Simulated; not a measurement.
This script for the levels without and with spin-orbit coupling of TlBr, space group Fm-3m with the Python package of the program (0.2.0) holds a mistake.

Script `soc_tlbr.py`:
```python
import dft as az


def main() -> None:
    crystal = (
        az.Lattice.from_parameters(4.726361, 4.726361, 4.726361, alpha=60.0, beta=60.0, gamma=60.0)
        .atom("Tl", (0.0, 0.0, 0.0))
        .atom("Br", (0.5, 0.5, 0.5))
    )

    calc = (
        crystal.calculation()
        .functional("lda")
        .kpoints(6, 6, 6)
        .basis(-470)
        .occupations("Fixed")
        .band_table()
    )
    for label, variant in (("scalar-relativistic", calc), ("spin-orbit", calc.spin(soc=True))):
        rep = variant.run(threads=1).report
        zero = rep["band_edges_ev"][0] if rep.get("band_edges_ev") else rep["fermi_energy_ev"]
        near = [round(e - zero, 3) for e in rep["eigenvalues_ev"][0] if abs(e - zero) < 2]
        print(label)
        print("  band edges (eV):", [round(e, 3) for e in rep.get("band_edges_ev") or []] or "none reported")
        print("  levels at k =", rep["kpoints_frac"][0], "within 2 eV of the zero:", near)


if __name__ == "__main__":
    main()
```

```console
$ python soc_tlbr.py
Traceback (most recent call last):
  File "soc_tlbr.py", line 29, in <module>
    main()
    ~~~~^^
  File "soc_tlbr.py", line 20, in main
    rep = variant.run(threads=1).report
          ~~~~~~~~~~~^^^^^^^^^^^
  ...
dft.RefusalError: invalid value for `basis.ecutwfc`: must be finite and > 0; got -470 eV
$ echo $?
1
```
(Library frames cut from the traceback.)

Why does it end like this?

The fault: the cutoff is negative. The change:

```diff
--- before
+++ after
@@ -14,3 +14,3 @@
         .kpoints(6, 6, 6)
-        .basis(-470)
+        .basis(470)
         .occupations("Fixed")
```

After the fix:

Running `python soc_tlbr.py` prints:
```text
scalar-relativistic
  band edges (eV): [3.299, 5.251]
  levels at k = [0.0, 0.0, 0.0] within 2 eV of the zero: [-1.572, -1.572, -1.572]
spin-orbit
  band edges (eV): [3.31, 5.019]
  levels at k = [0.0, 0.0, 0.0] within 2 eV of the zero: [-1.99, -1.99, -1.439, -1.439, -1.439, -1.439]
```

Reading the output:
- The computed bands are complete only to about 5.8 eV above the Fermi level.
- The structure comes from a database of computed cells and needn't be a stable or known phase.
- Gaps and levels are Kohn-Sham values on a finite set of k-points.
- With spin-orbit coupling each level holds one electron and, with inversion or at time-reversal points, comes in pairs; a window in energy can cut a split set.
- Finished in 6.7 s on 1 thread of Arm Neoverse V1, with other jobs on the host, peak memory 0.49 GiB.
